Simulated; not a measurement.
Input and command of a calculation (plane waves; scalar-relativistic PAW potentials unless the input names others):

```yaml
crystal:
  lattice:
    - [2.7410858611, 0.0, 0.0]
    - [-1.3705429306, 2.3738499896, 0.0]
    - [0.0, 0.0, 4.323141341]
  atoms:
    - { symbol: Ru, position: [0.3333333333, 0.6666666667, 0.25] }
    - { symbol: Ru, position: [0.6666666667, 0.3333333333, 0.75] }
basis:
  ecutwfc: 420
kpoints:
  mp_grid: { grid: [18, 17, 11] }
hamiltonian:
  xc: pbe
scf:
  occupations: { method: fermi_dirac, width: 0.15 }
  max_iter: 75
output:
  forces: true
  eigenvalues: true
  stress: true
```

```bash
dft run input.yaml --threads 1 --pin off --max-ram 3072MiB --backend cpu --events-out ev --progress --plain --runs-dir out
```

Abridged log:
```
Warning: crystal.symmetry: narrowed to the stabiliser of the k-point mesh — unitary ops 24 → 4; excluded 20 operations that carry a point of the 18×17×11 mesh (shift [0, 0, 0]) off the mesh (the run samples exactly the mesh kpoints.mp_grid names, as under crystal.symmetry.detect: false, and its converged state has the mesh's symmetry, not the crystal's; ε∞, the Born charges and the force constants of a linear response (`dielectric:` by the response, `phonons.method: dfpt`) are averaged over those of the crystal's operations that the state keeps within a tolerance, where `mesh_tensors`, `unaver ...
Basis set: ecut = 420 eV, 561 PW (Γ), exchange–correlation on 40×40×60 points (8 copies of the dense FFT grid, shifted against one another)
Bands: 21, of which v1, the nominal top of the filled ones, is band 16 counted from 1 (15 counted from 0)
Symmetry: 4 space group operations
k-points: 924 of 3366
SCF iter   1: F=—  HF=-11757.425890 eV  |F-HF|=—  |Δ(HF+E_count)|=         —  Δρ=6.19e-3  dr2=2.14e-3  ethr=1.77e-3  ⟨swp⟩=5.0  Hψ=79274  notcnv=0
SCF iter   2: F=—  HF=-11757.428109 eV  |F-HF|=—  |Δ(HF+E_count)|=   2.22e-3  Δρ=3.66e-3  dr2=7.87e-4  ethr=6.69e-6  ⟨swp⟩=2.0  Hψ=36466  notcnv=0
SCF iter   3: F=—  HF=-11757.429258 eV  |F-HF|=—  |Δ(HF+E_count)|=   1.15e-3  Δρ=2.74e-4  dr2=5.02e-6  ethr=2.46e-6  ⟨swp⟩=2.1  Hψ=27346  notcnv=0
SCF iter   4: F=—  HF=-11757.429225 eV  |F-HF|=—  |Δ(HF+E_count)|=   3.22e-5  Δρ=1.20e-4  dr2=9.52e-7  ethr=1.57e-8  ⟨swp⟩=2.0  Hψ=34621  notcnv=0
SCF iter   5: F=-11757.429226 eV  HF=-11757.429226 eV  |F-HF|=2.30e-7  |Δ(HF+E_count)|=   8.11e-7  Δρ=5.12e-5  dr2=8.46e-8  ethr=2.97e-9  ⟨swp⟩=3.0  Hψ=37200  notcnv=0
SCF iter   6: F=-11757.429226 eV  HF=-11757.429226 eV  |F-HF|=2.98e-10  |Δ(HF+E_count)|=   2.44e-7  Δρ=2.03e-6  dr2=4.95e-10  ethr=2.64e-10  ⟨swp⟩=3.0  Hψ=75892  notcnv=0
SCF 1 converged in 6 iterations: F = -11757.429226 eV  dr2 = 4.95e-10
SCF converged after 6 iterations
Free energy (F): -11757.429226 eV
Harris-Foulkes:  -11757.429226 eV  (|F-HF|=2.98e-10)
Internal energy: -11757.295743 eV  (E = F + TS)
E sigma→0 (E₀):  -11757.362485 eV
Entropy (-TS):   -0.133483 eV (-66.742 meV/atom)
Fermi energy:    22.533927 eV
--- Forces (eV/Å), atoms counted from 1 ---
  atom   1  Ru     0.00176243     0.00123170     0.00000000
  atom   2  Ru    -0.00176243    -0.00123170     0.00000000
--- Stress (GPa, compression-positive) ---
       -5.795472      -0.024788       0.000000
       -0.024788      -5.723743       0.000000
        0.000000       0.000000      -5.899191
  P = ⅓ Tr σ = -5.8061 GPa (-58.061 kbar)
```

One setting here is unusual or wrong in general: a mesh that breaks the symmetry (kpoints.mp_grid.grid: [18, 18, 10] → [18, 17, 11]). For this cell it did little harm to the result: the run converged in 6 SCF iterations with an energy at zero smearing 0.43 meV/atom above the reference's, pressure -5.81 GPa, largest force 0.002 eV/Å, no gap on the mesh. The program drops the symmetry operations that the mesh breaks, which leaves more k-points to solve, 924 here. The stress tensor, though, breaks the crystal's symmetry by up to 0.04 GPa, which comes from the mesh. A reference run on usual settings, whose relaxation ended at this geometry, converged, and the end of its own relaxation has pressure -5.82 GPa, largest force 0.000 eV/Å, no gap on the mesh (its cell was held, or driven to that pressure on purpose).

It took 6.5 s on 1 thread of AMD EPYC 9R45 96-Core Processor (Zen 5), with other jobs on the host, peak memory 0.71 GiB.